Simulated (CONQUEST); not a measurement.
# HfSeS under changes of volume

One of the cells (24.858 Å³/atom); the others are scaled copies at fixed shape and fractional positions:

```
CELL_PARAMETERS angstrom
3.70204 0.00000 0.00000
0.00000 6.28316 0.00000
0.00000 0.00000 6.41212
ATOMIC_POSITIONS crystal
Hf 0.00000 0.98812 0.00000
Hf 0.50000 0.98812 0.50000
Se 0.00000 0.24248 0.66667
Se 0.50000 0.24248 0.16667
S 0.00000 0.76939 0.33333
S 0.50000 0.76939 0.83333
```

The cell comes from a database or a generator and needn't be the stable form of this composition.

```yaml
Program: CONQUEST 1.3
Functional: PBE
Potentials_or_basis: PseudoDojo NC PBE, DZP, grid of 36 × 60 × 60 points
k_mesh: 7 × 5 × 4
Occupations: fermi-dirac, width 0.05 eV
Spin: no spin polarisation
```

```tsv
volume (Å³/atom)	energy over the lowest point (meV/atom)	pressure (GPa)	gap on the mesh (eV)	largest force (eV/Å)
23.367	47.71	8.3	0.60	1.311
23.864	25.80	5.9	0.64	1.001
24.361	?	?	?	?
24.858	2.76	1.7	0.71	0.449
25.355	0.00	0.1	0.74	0.205
25.853	2.14	-1.4	0.77	0.120
26.350	8.94	-2.9	0.79	0.326
```

Q: What does the run at 24.361 Å³/atom give?

A: Energy over the lowest point 11.03 meV/atom; pressure 3.6 GPa; gap on the mesh 0.67 eV; largest force 0.712 eV/Å.

Worked out: A Birch-Murnaghan fit of order 3 (a polynomial in V^(-2/3)) to the other rows has its minimum at 25.37 Å³/atom with B0 = V·E''(V) = 82 GPa and B' = 5.0 at fixed shape and positions, which overstates the stiffness. It gives 11.12 meV/atom at 24.361 Å³/atom, against the run's 11.03, and -dE/dV = 3.7 GPa, against 3.6. A straight line through the other rows of the gap, of slope 1.6 eV per unit of ln V, gives 0.67 eV, against the run's 0.67.

Energies are extrapolated to zero smearing.

Caveats: spin-orbit coupling is left out, which moves the levels of the heavy elements; an odd mesh through Γ misses points on the zone boundary, where band edges often lie; this functional lacks dispersion, which binds the layers, so the pressure and a relaxed spacing across them are unreliable; the basis of atomic orbitals isn't converged, which shifts pressures, moduli and gaps; forces of over 1 eV/Å show positions far from the minimum, so gaps and moduli don't describe the material at rest (some runs).

Run times: 7 timed runs behind this (PBE equation of state) took 56 to 64 s of wall time each (median 59 s), on one thread of AMD EPYC 9R45 (Zen 5). Launch command: `Conquest`. The hosts were shared, so the times are rough.
